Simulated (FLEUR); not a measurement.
# AlAu (Pm-3m) in FLEUR: a series of runs, part 2 of 2

FLEUR MaX-R8.1 (later development tree).

**4. Single point, PBEsol**

This run uses another cell than the first one, of 16.75 Å³/atom, 0.909 times its volume.

File inp.xml:

```xml
<?xml version="1.0" encoding="UTF-8" standalone="no"?>
<fleurInput fleurInputVersion="0.39">
   <comment>
      AlAu                                                                                                
   </comment>
   <calculationSetup>
      <cutoffs Kmax="4.64" Gmax="14.4" GmaxXC="14.4" numbands="0"/>
      <scfLoop itmax="60" minDistance="0.00001" maxIterBroyd="15" imix="Anderson" alpha="0.05" precondParam="0.0" spinf="2.0" sdNocoIR="T"/>
      <coreElectrons ctail="T" frcor="F" kcrel="0" coretail_lmax="0"/>
      <xcFunctional name="PBEs" relativisticCorrections="F"/>
      <magnetism jspins="1"/>
      <soc l_soc="F" theta="0.0" phi="0.0" spav="F"/>
      <expertModes spex="0" secvar="F"/>
      <geometryOptimization l_f="F" forcealpha="1.0" forcemix="BFGS" epsdisp="0.00001" epsforce="0.00001"/>
      <ldaU l_linMix="F" mixParam="0.05" spinf="1.0"/>
   </calculationSetup>
   <cell>
      <bzIntegration valenceElectrons="30.0" mode="hist" fermiSmearingEnergy="0.00183747">
         <kPointListSelection listName="default-1"/>
         <!-- k-points included here -->
         <xi:include xmlns:xi="http://www.w3.org/2001/XInclude" href="kpts.xml"> </xi:include>
      </bzIntegration>
      <!-- symmetry operations included here -->
      <xi:include xmlns:xi="http://www.w3.org/2001/XInclude" href="sym.xml"> </xi:include>
      <bulkLattice scale="1.0">
         <bravaisMatrix>
            <row-1>    6.0923674215951733     0.0000000000000000     0.0000000000000000</row-1>
            <row-2>    0.0000000000000000     6.0923674215951733     0.0000000000000000</row-2>
            <row-3>    0.0000000000000000     0.0000000000000000     6.0923674215951733</row-3>
         </bravaisMatrix>
      </bulkLattice>
   </cell>
   <atomSpecies>
      <species name="Gold (Au)" element="Au" atomicNumber="79">
         <mtSphere radius="2.39" gridPoints="859" logIncrement="0.016"/>
         <atomicCutoffs lmax="10" lnonsphr="10"/>
         <electronConfig flipSpins="F">
            <coreConfig>(1s1/2) (2s1/2) (2p1/2) (2p3/2) (3s1/2) (3p1/2) (3p3/2) (4s1/2) (3d3/2) (3d5/2) (4p1/2) (4p3/2) (4d3/2) (4d5/2) (4f5/2) (4f7/2)</coreConfig>
            <valenceConfig>(5s1/2) (5p1/2) (5p3/2) (6s1/2) (5d3/2) (5d5/2)</valenceConfig>
            <stateOccupation state="(6s1/2)" spinUp="0.500000" spinDown="0.500000"/>
         </electronConfig>
         <energyParameters s="6" p="6" d="5" f="5"/>
         <lo type="SCLO" l="0" n="5" eDeriv="0"/>
         <lo type="SCLO" l="1" n="5" eDeriv="0"/>
         <lo type="SCLO" l="1" n="5" eDeriv="1"/>
         <lo type="SCLO" l="2" n="5" eDeriv="2"/>
         <lo type="SCLO" l="3" n="5" eDeriv="2"/>
      </species>
      <species name="Aluminum (Al)" element="Al" atomicNumber="13">
         <mtSphere radius="2.11" gridPoints="757" logIncrement="0.015"/>
         <atomicCutoffs lmax="9" lnonsphr="9"/>
         <electronConfig flipSpins="F">
            <coreConfig>(1s1/2)</coreConfig>
            <valenceConfig>(2s1/2) (2p1/2) (2p3/2) (3s1/2) (3p1/2) (3p3/2)</valenceConfig>
            <stateOccupation state="(3p1/2)" spinUp="0.166667" spinDown="0.166667"/>
            <stateOccupation state="(3p3/2)" spinUp="0.333333" spinDown="0.333333"/>
         </electronConfig>
         <energyParameters s="3" p="3" d="3" f="4"/>
         <lo type="SCLO" l="0" n="2" eDeriv="0"/>
         <lo type="SCLO" l="1" n="2" eDeriv="0"/>
         <lo type="SCLO" l="2" n="3" eDeriv="2"/>
         <lo type="SCLO" l="3" n="4" eDeriv="2"/>
      </species>
   </atomSpecies>
   <atomGroups>
      <atomGroup species="Gold (Au)">
         <relPos label="                   1">1.000/2.000 1.000/2.000 1.000/2.000</relPos>
         <force calculate="T" relaxXYZ="TTT"/>
      </atomGroup>
      <atomGroup species="Aluminum (Al)">
         <relPos label="                   2">.0000000000 .0000000000 .0000000000</relPos>
         <force calculate="T" relaxXYZ="TTT"/>
      </atomGroup>
   </atomGroups>
   <output dos="F" band="F" slice="F">
      <checks vchk="F" cdinf="F"/>
      <bandDOS minEnergy="-.5*Htr" maxEnergy="0.5*Htr" sigma="0.015" storeEVData="T"/>
      <vacuumDOS vacdos="F" integ="F" star="F" nstars="0" locx1="0.0" locy1="0.0" locx2="0.0" locy2="0.0" nstm="0" tworkf="0.0"/>
      <unfoldingBand unfoldBand="F" supercellX="1" supercellY="1" supercellZ="1"/>
      <plotting iplot="0" polar="F">
         <plot TwoD="T" vec1="  1.0  0.0  0.0" vec2="  0.0  1.0  0.0" vec3="  0.0  0.0  1.0" zero="  0.0  0.0  0.0" file="plot"/>
      </plotting>
      <chargeDensitySlicing numkpt="0" minEigenval="0.0" maxEigenval="0.0" nnne="0" pallst="F"/>
      <specialOutput eonly="F"/>
      <moessbauerParams electricFieldGradient="T" isomerShift="T" coreHyperfine="T" valenceHyperfine="T"/>
      <magneticCircularDichroism mcd="F" energyLo="-10.0" energyUp="0.0"/>
   </output>
  <!-- We include the file relax.xml here to enable relaxations (see documentation) -->
  <xi:include xmlns:xi="http://www.w3.org/2001/XInclude" href="relax.xml"> <xi:fallback/> </xi:include>
</fleurInput>
```

File crystal.txt:

```
AlAu
&input cartesian=F /
3.2239420000  0.0000000000  0.0000000000
0.0000000000  3.2239420000  0.0000000000
0.0000000000  0.0000000000  3.2239420000
1.8897261246
1.0 1.0 1.0

2
79 0.5000000000  0.5000000000  0.5000000000
13 0.0000000000  0.0000000000  0.0000000000

&kpt div1=8 div2=8 div3=8 gamma=T /
```

Potentials or basis: all-electron, FLAPW.

Command:

```sh
$ inpgen -f crystal.txt -profile fastHighL
$ # inp.xml edited to the form shown
$ fleur_MPI
```

Standard output:

```text
Welcome to FLEUR        (www.flapw.de)
      MaX-Release 8.1          (www.max-centre.eu)

 ========== k-point set info ==========
 Selected k-point list: default-1
 k-point list type: mesh
 8 x 8 x 8
 Number of k points: 35

 ------------Calculation Setup---------------------------
 Number of MPI-tasks      :            1
 Number of PE/node        :            1
 Number of OMP-threads    :            1
 Most efficient MPI parallelization for:
           1           5           7          35
 Additional eigenvalue parallelization possible
 Number of basis functions:          462
 Approximate size of matrices (H+S) per k-point:         0.003 GB
 --------------------------------------------------------
 Iteration:     1   Distance:      16.29193573 me/bohr^3
 Iteration:     2   Distance:      13.87564033 me/bohr^3
 Iteration:     3   Distance:       5.88821551 me/bohr^3
 Iteration:     4   Distance:       4.24843918 me/bohr^3
 Iteration:     5   Distance:       1.89253365 me/bohr^3
 Iteration:     6   Distance:       0.96986134 me/bohr^3
 Iteration:     7   Distance:       0.17960999 me/bohr^3
 Iteration:     8   Distance:       0.06058254 me/bohr^3
 Iteration:     9   Distance:       0.07700878 me/bohr^3
 Iteration:    10   Distance:       0.01011403 me/bohr^3
 Iteration:    11   Distance:       0.00494413 me/bohr^3
 Iteration:    12   Distance:       0.00173608 me/bohr^3
 Iteration:    13   Distance:       0.00021393 me/bohr^3
 Iteration:    14   Distance:       0.00023307 me/bohr^3
 Iteration:    15   Distance:       0.00000842 me/bohr^3

 ********************************************************************
 Run finished successfully
 Stop message:
   all done
 ********************************************************************
```

out.xml (last iteration):

```text
<iteration numberForCurrentRun="   15" overallNumber="   15">
         <energyParameters units="Htr">
            <atomicEP atomType="1" spin="1" branch="6s" branchLowest="-3.50" branchHighest="1.70" value="0.1813539147"/>
            <atomicEP atomType="1" spin="1" branch="6p" branchLowest="-1.68" branchHighest="2.71" value="0.3521566289"/>
            <atomicEP atomType="1" spin="1" branch="5d" branchLowest="-11.47" branchHighest="0.49" value="0.2363603472"/>
            <atomicEP atomType="1" spin="1" branch="5f" branchLowest="-2.51" branchHighest="2.67" value="0.6459727964"/>
[... 120 lines left out ...]
            </atomTypeDependentContributions>
            <tkbTimesEntropy value="0.0002594684"/>
            <freeEnergy value="-19285.0366581254"/>
            <extrapolationTo0K value="-19285.0365283911"/>
         </totalEnergy>
         <densityConvergence units="me/bohr^3">
            <chargeDensity spin="1" distance="0.0000084188"/>
         </densityConvergence>
      </iteration>
```

Run time: 46 s. Hardware: 1 thread of Arm Neoverse V2, shared host; peak memory 0.07 GiB.

What came out:

```
Free energy                                           : -524772.5813 eV
Band gap on the k mesh                                : none (metal or under the smearing width)
Valence electrons inside the program's atomic spheres : Au 17.13; Al 8.96 (radii Au 2.39, Al 2.11 bohr)
```

Levels at points of the mesh, in eV from the Fermi level:
```tsv
k point	band 13	band 14	band 15	band 16	band 17	band 18
(0.00, 0.00, 0.00)	-4.70	-4.70	2.81	2.81	2.81	6.64
(0.00, 0.00, 0.50)	-5.58	-4.58	-3.29	5.75	7.26	7.26
(0.00, 0.50, 0.50)	-3.86	-3.48	-3.48	-1.28	0.72	7.15
(0.50, 0.50, 0.50)	-3.81	-0.44	0.90	0.90	0.90	2.09
```

Core levels (eV from the Fermi level):
```csv
atom,levels
1 Au,"1s1/2 -80627.9, 2s1/2 -14214.0, 2p1/2 -13629.5, 2p3/2 -11794.6, 3s1/2 -3353.5, 3p1/2 -3091.1, 3p3/2 -2686.2, 4s1/2 -726.7, 3d3/2 -2250.8, 3d5/2 -2163.8, 4p1/2 -614.8, 4p3/2 -517.6, 4d3/2 -334.8, 4d5/2 -316.7, 4f5/2 -82.0, 4f7/2 -78.2"
2 Al,1s1/2 -1504.1
```

Spin-orbit coupling is left out, which matters for the levels of Au.

**5. Summary**

| cell | gap on the mesh (eV) |
| --- | --- |
| Pm-3m, 18.43 Å³/atom | none |
| Pm-3m, 17.59 Å³/atom | none |
| Pm-3m, 16.75 Å³/atom | none |

Alike in all rows: task single point; level PBEsol; potentials or basis all-electron, FLAPW; no spin polarisation; k mesh 8 × 8 × 8; smearing fermi-dirac 0.05 eV; kmax 4.64 1/bohr.

Every run on the cell as given and a fine mesh finds a metal.

Compare energies only between runs with the same functional and basis.
